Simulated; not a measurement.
# Trial structures of LuPO4

LuPO4 was placed in 7 structures, taken from a database of computed structures, borrowed from other compounds or built from prototypes, and relaxed with PBEsol and then r2SCAN+rVV10 in a PAW code, symmetry kept. Energies are static, from a final single point; gaps are the least over its mesh and special points. Computed values for non-magnetic cells; some structures come from databases, others from prototypes and may be hypothetical.

```
                            start   ends in  volume (Å³/atom)  energy, r2SCAN+rVV10 (meV/atom)  gap, r2SCAN+rVV10 (eV)    shaken (PBEsol)
             CuTeO4 type (No. 65)      Cmmm             10.33                              707                    1.65      falls 458 meV
               VBO4 type (No. 82)     F-43m             23.68                              311                    5.02  returns (6 atoms)
             AlSbO4 type (No. 65)      Cmmm             10.33                              707                    1.65      falls 458 meV
database cell I4_1/amd (12 atoms)  I4_1/amd             11.35                                0                    6.87         not tested
            NaHoF4 type (No. 123)    P4/mmm              9.87                             1608                   metal     falls 1227 meV
              InPS4 type (No. 82)     F-43m             23.68                              311                    5.02  returns (6 atoms)
            BaSrI4 type (No. 166)      R-3m              9.52                             1181                    0.47      falls 945 meV
```
Energies count from the lowest cell; the last column tells what a randomly displaced small cell does when relaxed without symmetry, which tests only the distortions that fit it.

Of the symmetric cells the lowest is the one started from database cell I4_1/amd (12 atoms), which ends in I4_1/amd (No. 141), 311 meV an atom below the next (VBO4 type (No. 82)). Other structures, not tried here, could lie lower.

The start from InPS4 type (No. 82) relaxes into the same structure as VBO4 type (No. 82). The start from CuTeO4 type (No. 65) relaxes into the same structure as AlSbO4 type (No. 65). The cells shaken are PBEsol's, whose volumes can differ from those tabled by ten per cent. The falls are PBEsol's, in meV an atom on the shaken cell's own mesh; a cell that falls isn't a minimum, and its place in the table may change once it distorts.

The cells in order of energy (the first three):
- database cell I4_1/amd (12 atoms): I4_1/amd, 11.35 Å³ an atom. Around Lu lie 8 O at 2.25–2.34 Å; around P lie 4 O at 1.54 Å; around O lie 1 P at 1.54 Å and 2 Lu at 2.25–2.34 Å.
- VBO4 type (No. 82): F-43m, 23.68 Å³ an atom. Around Lu lie 4 O at 2.06 Å; around P lie 4 O at 1.53 Å; around O lie 1 P at 1.53 Å and 1 Lu at 2.06 Å.
- AlSbO4 type (No. 65): Cmmm, 10.33 Å³ an atom. Lu is surrounded by 6 O at 2.13–2.22 Å; P is surrounded by 6 O at 1.62–1.84 Å; O is surrounded by 1 P at 1.62 Å and 2 Lu at 2.13 Å; O is surrounded by 2 P at 1.84 Å and 1 Lu at 2.22 Å.

The lowest symmetric cell:
```xyz
12
Lattice="-3.3843 3.3843 2.9737 3.3843 -3.3843 2.9737 3.3843 3.3843 -2.9737" Properties=species:S:1:pos:R:3 pbc="T T T"
Lu    0.0000    0.0000    0.0000
Lu    0.0000    3.3843    1.4868
P     3.3843    0.0000    1.4868
P     0.0000    0.0000    2.9737
O     0.0000    1.1999    2.0097
O     2.1843    0.0000    0.5229
O     4.5842    0.0000    0.5229
O     3.3843    2.1843   -0.9640
O     1.1999    0.0000    3.9377
O     3.3843   -1.1999    2.4508
O     3.3843    1.1999    2.4508
O     2.1843    3.3843    0.9640
```

Spin-orbit coupling is left out.

For some runs the program warns that the potential is rough where the density is thin, which bears on empty states near the vacuum.

Wall time of the runs with 6 to 12 atoms in the input: r2SCAN+rVV10 single point (7 runs), 18 to 57 s each; r2SCAN+rVV10 relaxation (7 runs), 43 s to 1.7 min each; PBEsol relaxation (13 runs), 26 s to 8.2 min each. They ran on 2 to 4 threads of various AMD EPYC and Arm Neoverse processors. Launch command of the longest: `dft run input.yaml --threads 2 --pin off --max-ram 2211MiB --backend cpu --events-out ev --progress --plain --runs-dir out`. The times give a sense of scale, and aren't a controlled comparison. The hosts were shared with other jobs. The program was a development build.
